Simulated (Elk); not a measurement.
Band structure of AgPd

```xyz
2
Lattice="1.4119 0.8152 4.6344 -1.4119 0.8152 4.6344 0.0000 -1.6304 4.6344" Properties=species:S:1:pos:R:3 pbc="T T T"
Ag    0.0000    0.0000    0.0000
Pd    0.0000    0.0000    6.9515
```

Atom numbers follow the list: Ag1, Pd2.

Structure from Materials Project entry mp-1229012 (possibly hypothetical), not relaxed further.

Spin polarisation is left out, and whether a magnetic state lies lower isn't shown here.

Level of theory: DFT, PBE, all-electron APW+lo, Dirac cores, scalar-relativistic bands (Elk 11.2.3 with local patches).

Settings: a Γ-centred 12×12×12 k mesh, Fermi–Dirac smearing of 0.0816 eV, R·Kmax = 8 on the mean sphere radius, lmax = 10, no spin polarisation; no run of a second program bears this one out, and levels, gaps and moments can depend on Elk's basis and start.

Points in fractions of the reciprocal vectors of this cell: Γ (0, 0, 0), T (0.5, 0.5, 0.5), H2 (0.813, 0.187, 0.5), H0 (0.5, -0.187, 0.187), L (0.5, 0, 0), S0 (0.344, -0.344, 0), S2 (0.656, 0, 0.344), F (0.5, 0, 0.5). The path joins them by straight lines in the order Γ–T–H2–H0–L–Γ–S0–S2–F; legs that retrace an earlier one aren't tabulated. Energies are in eV from the Fermi level.

Q: List the levels at H2 between -14 and 8 eV.

A: -5.13, -4.78, -4.69, -4.40, -4.14, -2.39, -2.16, -1.90, -1.56, -0.74, 4.75, 5.35, 5.97, 6.35.

Q: List the levels at T between -14 and 8 eV.

A: -6.22, -5.20, -4.29 (×2), -4.04, -3.15 (×2), -2.73, -2.27 (×2), -0.92 (×2).

Q: List the levels at Γ between -14 and 8 eV.

A: -7.27, -5.74, -4.37 (×2), -3.50 (×2), -3.26, -1.97 (×2), -0.60 (×2), 0.45, 5.55.

Q: What is the band gap?

A: none: with an odd electron count and no spin polarisation the bands can't all be full, a metal in this set-up (spin order or a larger cell could open a gap).

Timing: the Elk run behind this (2 atoms in its input) took 2.6 min of wall time on one thread (processor not recorded).
